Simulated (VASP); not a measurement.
## CsI (measured structure): one r²SCAN single-point calculation in two programs

```
Cs I
1.0
     4.60808    0.00000    0.00000
     0.00000    4.60808    0.00000
     0.00000    0.00000    4.60808
Cs I
1 1
Direct
  0.00000 0.00000 0.00000
  0.50000 0.50000 0.50000
```

Datasets and cutoffs are each program's own. VASP's cell holds 16 valence electrons and the unnamed code's 26. The unnamed code's stress includes a Pulay correction; VASP's doesn't.

Cutoffs: 520 eV in VASP, 500 eV in the unnamed code. k meshes: 6×6×6 and 6×6×6.

```json
{"": "gap between bands v and c", "VASP": "4.50 eV", "unnamed code": "4.52 eV"}
{"": "least direct gap", "VASP": "4.59 eV", "unnamed code": "4.61 eV"}
{"": "pressure", "VASP": "0.1 GPa", "unnamed code": "0.0 GPa"}
```

Band v is the last that the valence electrons fill when counted band by band, and c is the next. Levels in eV from the top of v, the unnamed code:

| point | v−1 | v | c | c+1 |
| --- | --- | --- | --- | --- |
| Γ | -0.09 | -0.09 | 4.52 | 4.66 |
| X | -0.22 | -0.22 | 5.68 | 7.04 |
| M | -0.85 | 0.00 | 4.77 | 5.52 |
| R | -1.25 | -1.25 | 7.67 | 7.67 |

VASP:

| point | v−1 | v | c | c+1 |
| --- | --- | --- | --- | --- |
| Γ | -0.09 | -0.09 | 4.50 | 4.65 |
| X | -0.22 | -0.22 | 5.67 | 7.03 |
| M | -0.86 | 0.00 | 4.76 | 5.50 |
| R | -1.25 | -1.25 | 7.66 | 7.66 |

The r2SCAN single point behind this (2 atoms in its input) took 92 s of wall time on one MPI rank of Intel Xeon Platinum 8488C. The command was `mpirun -np 1 vasp_std`. The host was shared with other jobs.
